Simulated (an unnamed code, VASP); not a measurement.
Ag in VASP and in the unnamed code

The input INCAR:

```
PREC = Accurate
ENCUT = 600
EDIFF = 1E-7
ISMEAR = -1
SIGMA = 0.05
LREAL = False
LASPH = True
NELM = 100
ALGO = Fast
ISIF = 3
LWAVE = False
LCHARG = False
GGA = RE
IVDW = 12
IBRION = 2
NSW = 40
EDIFFG = -0.005
```

Contents of KPOINTS:

```
regular mesh
0
Gamma
  11 11 11
```

The input POSCAR:

```
Ag
1.0
    0.0000000000      2.0427500000      2.0427500000
    2.0427500000      0.0000000000      2.0427500000
    2.0427500000      2.0427500000      0.0000000000
Ag
1
Direct
    0.0000000000      0.0000000000      0.0000000000
```

The input input.yaml:

```yaml
crystal:
  lattice:
    - [0.0, 2.04275, 2.04275]
    - [2.04275, 0.0, 2.04275]
    - [2.04275, 2.04275, 0.0]
  atoms:
    - { symbol: Ag, position: [0.0, 0.0, 0.0] }
hamiltonian:
  xc: revpbe
  pseudopotentials: { kind: paw }
  dispersion: d3bj
kpoints:
  mp_grid: { grid: [11, 11, 11] }
scf:
  occupations: { method: fermi_dirac, width: 0.05 }
output:
  forces: true
  stress: true
relax:
  f_tol: 0.01
  max_steps: 40
  cell: { stress_tol: 0.05 }
```

Alike in both runs: task relaxation of cell and atoms; functional revPBE; dispersion D3(BJ); k mesh 11 × 11 × 11; occupations fermi-dirac, width 0.05 eV; no spin polarisation.

|  | VASP | unnamed code |
| --- | --- | --- |
| version | VASP 6.6.1 | unnamed code |
| potentials or method | VASP PAW PBE potentials, release 64 (Ag) | unnamed-code PAW |
| plane-wave cutoff (eV) | 600 | 420 |
| valence electrons in the cell | 11 | 19 |

|  | VASP | unnamed code | unnamed code less VASP |
| --- | --- | --- | --- |
| relaxed volume (Å³/atom) | 16.46 | 16.49 | +0.030 |
| relaxed cell length with the largest relative difference (Å) | 2.855 | 2.857 | +0.0017 |
| energy change over the relaxation (meV/atom) | -7 | -7 | +0.7 |

The two sets of potentials don't hold the same shells in valence.

Caveats: the PAW data sets were made with another functional, which shifts forces and pressure a little (VASP); pairwise dispersion overbinds metals, which lowers pressure and volume (VASP); the plane-wave basis is chosen anew once the cell has moved, so the energies of steps on either side of that aren't comparable (unnamed code); the PAW data sets come from PBE, with cores solved anew for the run's functional, which leaves a small shift of forces and pressure (unnamed code).

How long it took:

|  | VASP | unnamed code |
| --- | --- | --- |
| wall time | not given | 1.6 s |
| run on | 1 core | 2 threads |
| processor | Intel Xeon Platinum 8488C (Sapphire Rapids) | Arm Neoverse V2 |
| launch command | `mpirun -np 1 vasp_std > vasp.out` | `dft run input.yaml --threads 2 --pin off --max-ram 5632MiB --backend cpu --events-out ev --progress --plain --runs-dir out` |

Each time is that of a single run on a host shared with other jobs, which can slow it. The unnamed code's time covers its whole relaxation, of 5 steps. The unnamed code was a development build.
